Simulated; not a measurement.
Runs of the program on MnO2. The structure is trigonal, space group P-3m1 (No. 164). Conventional cell: a = 2.857 Å, b = 2.857 Å, c = 4.601 Å, α = 90.00°, β = 90.00°, γ = 120.00°. Around Mn (site symmetry -3m) lie 6 O at 1.90 Å. Around O (site symmetry 3m) lie 3 Mn at 1.90 Å. Measurements of this composition are mostly on another form, of space group No. 136.

```csv
task,level,cutoff (eV),gap on the mesh (eV),pressure (GPa),moment (μB),V0 of scaled cells (Å³/atom),B0 (GPa),largest force (eV/Å)
equation of state,r2SCAN,-,-,-,-,(c),209,-
equation of state,LDA,-,-,-,-,10.39,226,-
band structure,PBEsol,418,0.75,-2.1,3.00,-,-,0.16
equation of state,PBEsol,-,-,-,-,10.72,206,-
band structure,r2SCAN,418,1.96,-0.9,3.00,-,-,(b)
band structure,PBE,418,0.87,4.8,3.00,-,-,0.22
band structure,LDA,417,0.45,(a),3.00,-,-,0.53
```

Alike in all rows: potentials or basis all-electron LAPW, scalar-relativistic; spin collinear, ferromagnetic start; cell as given; k mesh 11 × 11 × 6; smearing fermi-dirac 0.05 eV; basis error allowed 0.002 eV/atom.

Problem. Fill in the values left out.

Solution. (a) -8.6; (b) 0.09; (c) 10.79.

Caveats: a cell with one magnetic atom can't hold antiferromagnetic order, which such compounds often take (some runs); the cell was scaled at fixed shape and fractional positions, which overstates the stiffness of a crystal with free parameters, most of all of layers and chains (some runs).

Wall time of the runs with 3 atoms in the input: PBE band structure, 94 s; PBEsol band structure, 1.7 min; LDA band structure, 1.7 min; r2SCAN band structure, 2 min; PBEsol equation of state, 5 min; LDA equation of state, 5.2 min; r2SCAN equation of state, 7.4 min. They ran on 4 threads of Intel Xeon at 2.5 GHz (Skylake/Cascade Lake). The times give a sense of scale, and aren't a controlled comparison. The hosts were shared, and the program was a development build.
